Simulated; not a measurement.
# FeBiO3 (R3c): equation of state

The task here is to estimate one member of a computed series from the others.

Computed with an electronic-structure code (DFT PBE, scalar-relativistic, plane waves, PAW, unless a step's input says otherwise).

Spin polarisation is switched off on purpose; where the compound carries moments, volume, stiffness and gap are then not the real material's.

### The starting structure

Symmetry: R3c, No. 161, trigonal system. The conventional cell has a = 5.465 Å, b = 5.465 Å, c = 13.200 Å, α = 90.00°, β = 90.00°, γ = 120.00°. Fe (site symmetry 3) is surrounded by 6 O at 1.94 to 1.99 Å. Around Bi (site symmetry 3) lie 6 O at 2.37 to 2.39 Å. O (site symmetry 1) has 2 Fe at 1.94 to 1.99 Å and 2 Bi at 2.37 to 2.39 Å as nearest neighbours.

As a file:

```cif
data_structure
_symmetry_space_group_name_H-M 'P 1'
_symmetry_Int_Tables_number 1
_cell_length_a 5.4144
_cell_length_b 5.4144
_cell_length_c 5.4144
_cell_angle_alpha 60.622
_cell_angle_beta 60.622
_cell_angle_gamma 60.622
_cell_volume 113.82
loop_
_atom_site_label
_atom_site_type_symbol
_atom_site_fract_x
_atom_site_fract_y
_atom_site_fract_z
_atom_site_occupancy
Fe1 Fe 0.21942 0.21942 0.21942 1
Fe2 Fe 0.71942 0.71942 0.71942 1
Bi1 Bi 0.98951 0.98951 0.98951 1
Bi2 Bi 0.48951 0.48951 0.48951 1
O1 O 0.39667 0.53471 0.94379 1
O2 O 0.94379 0.39667 0.53471 1
O3 O 0.53471 0.94379 0.39667 1
O4 O 0.44379 0.03471 0.89667 1
O5 O 0.03471 0.89667 0.44379 1
O6 O 0.89667 0.44379 0.03471 1
```

An earlier run at PBE left this cell at 11.382 Å³/atom and -0.01 GPa (6×6×6 mesh).

Volume factors to run: 0.980, 1.020, 0.960, 1.040.

Set-up of the first run:

File input.yaml:

```yaml
crystal:
  lattice:
    - [2.7142778699, 1.5670890589, 4.3704593415]
    - [-2.7142778699, 1.5670890589, 4.3704593415]
    - [0.0, -3.1341781176, 4.3704593416]
  atoms:
    - { symbol: Fe, position: [0.2194238494, 0.2194238494, 0.2194238494] }
    - { symbol: Fe, position: [0.7194238494, 0.7194238494, 0.7194238494] }
    - { symbol: Bi, position: [-0.0104930098, -0.0104930098, -0.0104930098] }
    - { symbol: Bi, position: [0.4895069902, 0.4895069902, 0.4895069902] }
    - { symbol: O, position: [0.3966674319, 0.5347142435, 0.9437874849] }
    - { symbol: O, position: [0.9437874849, 0.3966674319, 0.5347142435] }
    - { symbol: O, position: [0.5347142435, 0.9437874849, 0.3966674319] }
    - { symbol: O, position: [0.4437874849, 0.0347142435, 0.8966674319] }
    - { symbol: O, position: [0.0347142435, 0.8966674319, 0.4437874849] }
    - { symbol: O, position: [0.8966674319, 0.4437874849, 0.0347142435] }
basis:
  ecutwfc: 420
  ecutrho_ratio: 4
kpoints:
  mp_grid: { grid: [6, 6, 6] }
hamiltonian:
  xc: pbe
scf:
  occupations: { method: gaussian, width: 0.05 }
output:
  forces: true
  stress: true
  eigenvalues: true
relax:
  f_tol: 0.01
  max_steps: 40
  cell: { stress_tol: 0.1, fix: [volume] }
```

Launch:

```
$ dft run input.yaml --threads 2 --pin off --max-ram 5120MiB --backend cpu --events-out ev --progress --plain --runs-dir out
```

Among the steps run: Volume × 0.980; Scaling the volume by 1.020; Scaling the volume by 0.960; At 1.040 of the relaxed volume.

One of the session's tables, all rows but one given; the rest of the session is left out.

It belongs to the step «Energy and pressure against volume». 

```
volume (Å³/atom)  energy (meV/atom)  pressure (GPa)
          10.926               8.14            6.09
          11.154                  ?               ?
          11.382               0.00           -0.01
          11.609               1.86           -2.52
          11.837               7.00           -4.67
```

Q: Estimate the row for volume (Å³/atom) = 11.154 from the others.

Worked estimate for «energy (meV/atom)». A straight line through the neighbours (10.926, 8.14) and (11.382, 0.00) gives 8.14 + (0.00 − 8.14) × (11.154 − 10.926) / (11.382 − 10.926) = 4.07; a parabola fitted to 3 rows on both sides gives 2.09.

The run gave: energy (meV/atom): 1.89; pressure (GPa): 2.83. In «energy (meV/atom)» the line misses by +2.18 and the parabola by +0.20.

Run times: 5 of the runs behind this (inputs of 10 atoms) needed 56 to 64 s of wall time each (median 59 s), on 2 threads of Intel Xeon Platinum 8259CL (Skylake/Cascade Lake). The hosts were shared, so the times are rough. The program was a development build.
